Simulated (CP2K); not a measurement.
Runs of CP2K 2026.2 on AlAs. It takes space group F-43m (No. 216, cubic). Conventional cell: a = 5.661 Å, b = 5.661 Å, c = 5.661 Å, α = 90.00°, β = 90.00°, γ = 90.00°. Around As (site symmetry -43m) lie 4 Al at 2.45 Å. Around Al (site symmetry -43m) lie 4 As at 2.45 Å. 

```csv
level,potentials or basis,spin,soc after scf,CUTOFF of the grids,k points reduced by the point group,gap on the mesh (eV),pressure (GPa)
r2SCAN,"GTH_SOC_POTENTIALS As GTH-PBE-q5, Al GTH-PBE-q3; DZVP-MOLOPT-SR-GTH basis","SOC, no magnetisation",yes,675 Ry,-,-,2.2
PBE,"GTH_SOC_POTENTIALS As GTH-PBE-q5, Al GTH-PBE-q3; DZVP-MOLOPT-SR-GTH basis","SOC, no magnetisation",yes,450 Ry,-,-,3.2
PBE,"GTH_POTENTIALS As GTH-PBE-q5, Al GTH-PBE-q3; DZVP-MOLOPT-SR-GTH basis",off,-,450 Ry,yes,1.61,3.2
r2SCAN,"GTH_POTENTIALS As GTH-PBE-q5, Al GTH-PBE-q3; DZVP-MOLOPT-SR-GTH basis",off,-,675 Ry,yes,(a),2.2
```

Alike in all rows: task band structure; cell as given; k mesh 8 × 8 × 8; smearing fermi-dirac 0.05 eV.

Q: Fill in the values left out.

A: (a) 1.91.

Caveats: the basis of atomic orbitals isn't converged, which shifts pressures, moduli and gaps; the potentials were made for another functional, which shifts forces and pressure (some runs).

A k mesh can miss the band edges, and rows without SOC leave out spin-orbit coupling on As.

Wall-clock times with 2 atoms in the input: PBE band structure, 12 s; PBE band structure with spin-orbit coupling, 18 s; r2SCAN band structure, 35 s; r2SCAN band structure with spin-orbit coupling, 41 s. They ran on one thread of Arm Neoverse V2. Launch command: `OMP_NUM_THREADS=1 cp2k.psmp -i alas_bands.inp -o alas_bands.out`. The times give a sense of scale, and aren't a controlled comparison. The hosts were shared with other jobs.
